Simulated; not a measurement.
## In2Au: the effect of functional

The system is In2Au.

```
Au In
1.0
     0.00000    3.18463    3.18463
     3.18463    0.00000    3.18463
     3.18463    3.18463    0.00000
Au In
1 2
Direct
  0.00000 0.00000 0.00000
  0.75000 0.75000 0.75000
  0.25000 0.25000 0.25000
```

The cell isn't the ideal one: volume scaled by 0.94.

Alike in all runs:

| Quantity | Value |
| --- | --- |
| Program | unnamed code |
| Task | single point |
| Potentials or basis | built-in PAW |
| k mesh | 7 × 7 × 7 |
| Occupations | fermi-dirac, width 0.05 eV |
| Spin | no spin polarisation |

```tsv
functional	cutoff	pressure (GPa)
LDA	420 eV (not typed: the program's choice for these potentials)	4.1
PBE	420 eV (not typed: the program's choice for these potentials)	12.0
PBEsol	420 eV (not typed: the program's choice for these potentials)	6.9
r2SCAN	500 eV (not typed: the program's choice for these potentials)	?
```

Question: What does the run with functional r2SCAN give?

Answer: Pressure 8.5 GPa.

Caveats: the PAW data sets come from PBE, with cores solved anew for the run's functional, which leaves a small shift of forces and pressure (some runs).

Cost: 4 timed runs behind this (inputs of 3 atoms) needed 0.87 to 2 s of wall time each, on 1 to 2 threads of Intel Xeon Platinum 8488C (Sapphire Rapids) or Intel Xeon at 2.3 GHz. The hosts were shared with other jobs. The program was a development build.
